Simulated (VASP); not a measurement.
# Ge (Fd-3m) in VASP: notebook, part 2 of 2

VASP 6.6.1. Earlier steps stand in the parts before.

## (4) Single point, PBEsol (grid = ENCUT=250 dk=0.45 cell=2x2x1 ISMEAR=0 SIGMA=0.05 LREAL=Auto EDIFF=1e-06)

INCAR reads:

```
SYSTEM = Ge
ALGO     = Fast           ! electronic algorithm
EDIFF    = 1E-6           ! SCF threshold, eV
ENCUT    = 250            ! plane-wave cutoff, eV
GGA      = PS             ! functional
ISIF     = 2              ! what is computed and relaxed
ISMEAR   = 0              ! smearing method
LASPH    = .TRUE.         ! aspherical terms in the spheres
LCHARG   = .FALSE.        ! write CHGCAR
LREAL    = Auto         
LWAVE    = .FALSE.        ! write WAVECAR
NBANDS   = 64             ! bands
NELM     = 120            ! most SCF steps
PREC     = Accurate       ! precision mode
SIGMA    = 0.05           ! smearing width, eV
```

KPOINTS reads:

```
k-points
0
G
  5 5 5
  0 0 0
```

POSCAR reads:

```
Ge
1.0
    0.0000000000      5.6578200000      5.6578200000
    5.6578200000      0.0000000000      5.6578200000
    2.8289100000      2.8289100000      0.0000000000
Ge
8
Direct
    0.3750000000      0.3750000000      0.7500000000
    0.3750000000      0.8750000000      0.7500000000
    0.8750000000      0.3750000000      0.7500000000
    0.8750000000      0.8750000000      0.7500000000
    0.2500000000      0.2500000000      0.5000000000
    0.2500000000      0.7500000000      0.5000000000
    0.7500000000      0.2500000000      0.5000000000
    0.7500000000      0.7500000000      0.5000000000
```

Potentials or basis: VASP PAW PBE potentials, release 64 (Ge_d).

Launch:

```console
$ cat potpaw_PBE.64/Ge_d/POTCAR > POTCAR
$ mpirun -np 1 vasp_std > vasp.out
```

OUTCAR:

```text
SYSTEM = Ge
   EDIFF = 1E-6
   ENCUT = 250
   GGA = PS
   ISIF = 2
   ISMEAR = 0
   LASPH = .TRUE.
   LREAL = Auto
   NELM = 120
   PREC = Accurate

 Found     27 irreducible k-points:

 Following reciprocal coordinates:
            Coordinates               Weight
  0.000000  0.000000  0.000000      1.000000
  0.200000  0.000000  0.000000      4.000000
  0.400000  0.000000  0.000000      4.000000
  0.200000  0.200000  0.000000      2.000000
  0.400000  0.200000  0.000000      4.000000
 -0.400000  0.200000  0.000000      4.000000
   k-points           NKPTS =     27   k-points in BZ     NKDIM =     27   number of bands    NBANDS=     64
   number of dos      NEDOS =    301   number of ions     NIONS =      8
   total plane-waves  NPLWV =  42336
   dimension x,y,z NGX =    42 NGY =   42 NGZ =   24
   dimension x,y,z NGXF=    84 NGYF=   84 NGZF=   48
   ions per type =               8
   NGX,Y,Z   is equivalent  to a cutoff of   8.73,  8.73,  9.97 a.u.
   NGXF,Y,Z  is equivalent  to a cutoff of  17.45, 17.45, 19.95 a.u.
 SYSTEM =  Ge
   PREC   = accura    normal or accurate (medium, high low for compatibility)
   ISTART =      0    job   : 0-new  1-cont  2-samecut
   ICHARG =      2    charge: 1-file 2-atom 10-const
   ISPIN  =      1    spin polarized calculation?
   LNONCOLLINEAR =      F non collinear calculations
   LSORBIT =      F    spin-orbit coupling
   LASPH  =      T    aspherical Exc in radial PAW
   ENCUT  =  250.0 eV  18.37 Ry    4.29 a.u.  10.32 10.32  5.16*2*pi/ulx,y,z
   NELM   =    120;   NELMIN=  2; NELMDL= -5     # of ELM steps
   EDIFF  = 0.1E-05   stopping-criterion for ELM
   LREAL  =      T    real-space projection
   EDIFFG = 0.1E-04   stopping-criterion for IOM
   NSW    =      0    number of steps for IOM
   IBRION =     -1    ionic relax: 0-MD 1-quasi-New 2-CG
   NFREE  =      0    steps in history (QN), initial steepest desc. (CG)
   ISIF   =      2    stress and relaxation
   ISYM   =      2    0-nonsym 1-usesym 2-fastsym
   POTIM  = 0.5000    time-step for ionic-motion
   TEBEG  =    0.0;   TEEND  =   0.0 temperature during run
   PSTRESS=    0.0 pullay stress
   NELECT =     112.0000    total number of electrons
   NUPDOWN=      -1.0000    fix difference up-down
   EMIN   =  10.00;   EMAX   =-10.00  energy-range for DOS
   EFERMI =   0.00;   METHOD = LEGACY
   ISMEAR =     0;   SIGMA  =   0.05  broadening in eV -4-tet -1-fermi 0-gaus
   EFERMI_NEDOS =   21; number of points for ismear=-14 and -15
   IALGO  =     68    algorithm
   IMIX   =      4    mixing-type and parameters
     AMIX     =   0.40;   BMIX     =  1.00
     AMIX_MAG =   1.60;   BMIX_MAG =  1.00
  volume/ion in A,a.u.               =      22.64       152.78
  Fermi-wavevector in a.u.,A,eV,Ry     =   1.394756  2.635708 26.468033  1.945346
  Thomas-Fermi vector in A             =   2.518275
   LORBIT       =      0    0 simple, 1 ext, 2 COOP (PROOUT), +10 PAW based schemes
   GGA     = PS    functional components
   LHFCALC =     F    Hartree Fock is set to
   AEXX    =    0.0000 exact exchange contribution
   IVDW    =     0    specifies the selected vdW correction
   LEPSILON=     F    determine dielectric tensor
   LRPA    =     F    only Hartree local field effects (RPA)
 non-spin polarized calculation
 RMM-DIIS sequential band-by-band and
 Gauss-broadening in eV      SIGMA  =   0.05
  energy-cutoff  :      250.00
  volume of cell :      181.11
 maximum number of plane-waves:      1643
 NGX is ok and might be reduce to    42
   NGX = 21   NGY = 21   NGZ = 11

 number of electron     111.9999904 magnetization

 Free energy of the ion-electron system (eV)
  ---------------------------------------------------
  ext. energy  EPLUGINS =         0.00000000
  ---------------------------------------------------
  free energy    TOTEN  =       -38.69694574 eV

  energy without entropy =      -38.69623659  energy(sigma->0) =      -38.69659117

 E-fermi :   4.8724     XC(G=0): -10.1241

 val. band max:        4.8556838910   @ k =   0.0000   0.0000   0.0000
 cond. band min:       4.9655453227   @ k =   0.0000   0.0000   0.0000
 fundamental gap:      0.1098614317
 Fermi energy:         4.8724243420

 k-point     1 :       0.0000    0.0000    0.0000
  band No.  band energies     occupation
      1     -20.1339      2.00000
      2     -20.1339      2.00000
      3     -20.1320      2.00000
      4     -20.1320      2.00000
      5     -20.1288      2.00000
      6     -20.1250      2.00000
[... 56 lines left out ...]
     63       7.3851      0.00000
     64       7.3882      0.00000

 k-point     2 :       0.2000    0.0000    0.0000
  band No.  band energies     occupation
      1     -20.1375      2.00000
      2     -20.1343      2.00000
      3     -20.1287      2.00000
      4     -20.1206      2.00000
      5     -20.1164      2.00000
      6     -20.1144      2.00000
[... 56 lines left out ...]
     63       7.7051      0.00000
     64       7.9634      0.00000

 k-point     3 :       0.4000    0.0000    0.0000
  band No.  band energies     occupation
      1     -20.1353      2.00000
      2     -20.1342      2.00000
      3     -20.1326      2.00000
      4     -20.1239      2.00000
      5     -20.1107      2.00000
      6     -20.1086      2.00000
[... 56 lines left out ...]
     63       8.2756      0.00000
     64       8.5782      0.00000

 k-point     4 :       0.2000    0.2000    0.0000
  band No.  band energies     occupation
      1     -20.1336      2.00000
      2     -20.1297      2.00000
      3     -20.1237      2.00000
      4     -20.1237      2.00000
      5     -20.1185      2.00000
      6     -20.1185      2.00000
[... 56 lines left out ...]
     63       8.2251      0.00000
     64       8.2396      0.00000

 k-point     5 :       0.4000    0.2000    0.0000
  band No.  band energies     occupation
      1     -20.1382      2.00000
      2     -20.1322      2.00000
      3     -20.1301      2.00000
      4     -20.1228      2.00000
      5     -20.1218      2.00000
      6     -20.1160      2.00000
[... 56 lines left out ...]
     63       8.6902      0.00000
     64       8.7694      0.00000

 k-point     6 :      -0.4000    0.2000    0.0000
  band No.  band energies     occupation
      1     -20.1339      2.00000
      2     -20.1335      2.00000
      3     -20.1271      2.00000
      4     -20.1157      2.00000
      5     -20.1080      2.00000
      6     -20.1034      2.00000
[... 56 lines left out ...]
     63       8.3443      0.00000
     64       8.5239      0.00000

 [... further k-points ...]

------------------------ aborting loop because EDIFF is reached ----------------------------------------

  FORCE on cell =-STRESS in cart. coord.  units (eV):
  Direction    XX          YY          ZZ          XY          YZ          ZX
  --------------------------------------------------------------------------------------
  -------------------------------------------------------------------------------------
  Total      -21.1173746    -21.1173746    -21.5220839      0.2201057      0.0000000     -0.0000000
  in kB     -186.8112930   -186.8112930   -190.3914858      1.9471281      0.0000000     -0.0000000
  external PRESSURE =    -188.0046906 kB  Pullay stress =       0.0000000 kB

 VOLUME and BASIS-vectors are now :
 -----------------------------------------------------------------------------
  energy-cutoff  :      250.00
  volume of cell :      181.11
      direct lattice vectors                 reciprocal lattice vectors
     0.000000000  5.657820000  5.657820000    -0.088373260  0.088373260  0.088373260
     5.657820000  0.000000000  5.657820000     0.088373260 -0.088373260  0.088373260
     2.828910000  2.828910000  0.000000000     0.176746521  0.176746521 -0.176746521

 POSITION                                       TOTAL-FORCE (eV/Angst)
 -----------------------------------------------------------------------------------
      4.24336      4.24336      4.24336        -0.000000     -0.000000     -0.012761
      7.07227      4.24336      7.07227        -0.000000     -0.000000     -0.012761
      4.24336      7.07227      7.07227        -0.000000     -0.000000     -0.012761
      7.07227      7.07227      9.90118        -0.000000     -0.000000     -0.012761
      2.82891      2.82891      2.82891         0.000000      0.000000      0.012761
      5.65782      2.82891      5.65782         0.000000      0.000000      0.012761
      2.82891      5.65782      5.65782         0.000000      0.000000      0.012761
      5.65782      5.65782      8.48673         0.000000      0.000000      0.012761
 -----------------------------------------------------------------------------------
    total drift:                                0.000033      0.000033     -0.000786

  FREE ENERGIE OF THE ION-ELECTRON SYSTEM (eV)
  ---------------------------------------------------
  free  energy   TOTEN  =       -38.6969457399 eV

  energy  without entropy=      -38.6962365934  energy(sigma->0) =      -38.69659117
```

It took 2.9 min on 1 thread of AMD EPYC 9R45 (Zen 5), shared host; peak memory 0.2 GiB.

The run converged, but a check on its numbers failed (symmetry, net force, bounds or a known fault of this set-up), so they aren't taken as properties of the crystal.

Caveat: the k mesh is coarse (spacing up to 0.38 Å⁻¹), so the values aren't converged; the cutoff lies under the usual one of these potentials, so the numbers hold a large basis-set error; the PAW data sets were made with another functional, which shifts forces and pressure a little; the run breaks the cell's symmetry a little.
